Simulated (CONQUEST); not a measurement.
Runs of CONQUEST 1.3 on TePb. Symmetry: Fm-3m, No. 225, cubic system. Conventional cell: a = 6.462 Å, b = 6.462 Å, c = 6.462 Å, α = 90.00°, β = 90.00°, γ = 90.00°. Pb (site symmetry m-3m) has 6 Te at 3.23 Å as nearest neighbours. Around Te (site symmetry m-3m) lie 6 Pb at 3.23 Å. 

```tsv
task	level	potentials or basis	cell	k mesh	smearing	gap on the mesh (eV)	pressure (GPa)	V0 of scaled cells (Å³/atom)	B0 (GPa)	largest force (eV/Å)
equation of state	PBEsol	PseudoDojo NC PBEsol, DZP, grid of 48 × 48 × 64 points	as given	6 × 6 × 4	fermi-dirac 0.05 eV	-	-	(b)	45	-
single point	PBE	PseudoDojo NC PBE, DZP, grid cutoff 80 Ha	atoms moved at random, drawn with an rms of 0.05 Å	6 × 6 × 4	fermi-dirac 0.05 eV	0.81	2.4	-	-	0.05
single point	PBE	PseudoDojo NC PBE, DZP, grid cutoff 120 Ha	atoms moved at random, drawn with an rms of 0.05 Å	6 × 6 × 4	fermi-dirac 0.05 eV	0.81	2.5	-	-	0.05
equation of state	PBE	PseudoDojo NC PBE, DZP, grid of 48 × 48 × 64 points	as given	6 × 6 × 4	fermi-dirac 0.05 eV	-	-	35.61	(a)	-
single point	PBE	PseudoDojo NC PBE, DZP, grid cutoff 120 Ha	as given	6 × 6 × 4	fermi-dirac 0.05 eV	0.81	2.4	-	-	-
single point	RPBE	PseudoDojo NC PBE, DZP, grid cutoff 80 Ha	as given	5 × 5 × 4	methfessel-paxton of order 2 0.1 eV	-	3.9	-	-	-
```

Alike in all rows: no spin polarisation.

Problem. Estimate the missing entries.

Solution. (a) 39; (b) 33.62.

Caveats: the basis of atomic orbitals isn't converged, which shifts pressures, moduli and gaps; the box holds several primitive cells, so bands are folded and the points are those of the box's own zone (some runs); spin-orbit coupling is left out, which as a rule narrows the gap of such compounds by several tenths of an eV (some runs); the DZP basis gives volumes some 2 % larger than converged bases do, and moduli off by several per cent (some runs); the run breaks the cell's symmetry a little (some runs); the potentials were made for another functional, which shifts forces and pressure (some runs).

A k mesh can miss the band edges, and the runs leave out spin-orbit coupling on Pb, Te.

Wall-clock times: RPBE single point, 23 s; PBE single point (3 runs), 21 to 31 s each; PBE equation of state, 5.3 min; PBEsol equation of state, 6.8 min. They ran on one thread of various AMD EPYC and Intel Xeon processors. The times give a sense of scale, and aren't a controlled comparison. The hosts were shared, so the times are rough.
